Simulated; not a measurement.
Relaxed bulk SnS₂, space group P-3m1 (No. 164):

```xyz
3
Lattice="3.6513 0.0000 0.0000 -1.8257 3.1621 0.0000 0.0000 0.0000 6.0589" Properties=species:S:1:pos:R:3 pbc="T T T"
Sn    0.0000    0.0000    0.0000
S     1.8257    1.0540    1.4738
S     0.0000    2.1081    4.5851
```

Method: DFT PBEsol, scalar-relativistic, plane waves, PAW. Cutoff 420 eV, k spacing 0.19 to 0.25 Å⁻¹, dipole correction; no spin polarisation.

Slabs with different planes and terminations (top/bottom plane) are cut from it in 1×1 cells and relaxed. Each holds whole formula units counted by Sn and an excess Δn of S (negative: a deficit); ΔE is its energy over those formula units in the bulk and the excess in the standard state of S. The formation energy of SnS₂ is -1.268 eV a formula unit (uncorrected), so Δμ(S) runs from -0.634 eV to 0 if no other compound intervenes.

| slab | A (Å²) | Δn(S) | ΔE (eV) |
| --- | --- | --- | --- |
| (100) S/S, Sn4S8 | 22.12 | 0 | 1.156 |
| (100) Sn/Sn, Sn4S6 | 22.12 | -2.00 | 1.426 |
| (001) S/S, Sn3S6 | 11.55 | 0 | 0.028 |

**Question.** Work out each slab's surface energy at the S-rich and S-poor ends.

**Answer.** γ = [ΔE − Δn·Δμ(S)]/(2A) × 16.02 J/m² per eV/Å², the mean of both faces:

| slab | S-rich (J/m²) | S-poor (J/m²) |
| --- | --- | --- |
| (100) S/S, Sn4S8 | 0.42 | 0.42 |
| (100) Sn/Sn, Sn4S6 | 0.52 | 0.06 |
| (001) S/S, Sn3S6 | 0.02 | 0.02 |

**Question.** Does the lowest surface change with the conditions?

**Answer.** No: among these slabs (001) S/S, Sn3S6 is lowest at both ends, and since each γ is a straight line in Δμ, throughout the range.

Only the planes named were cut, so another facet can lie lower still. Reconstructions in larger cells weren't sought.

Run times: 10 of the runs behind this (inputs of 2 to 32 atoms) took 3.9 s to 9.5 min of wall time each (median 24 s), on 1 to 8 threads of various AMD EPYC and Intel Xeon processors (where recorded). Among them: PBEsol cell relaxation (3 atoms), 3.9 s on 4 threads; PBEsol single point (4 runs, 3 to 12 atoms), 14 s to 1.8 min each on one thread; PBEsol relaxation (3 runs, 9 to 12 atoms), 25 s to 9.5 min each on one thread. This isn't a like-for-like benchmark. Some hosts were shared, and the program was a development build.
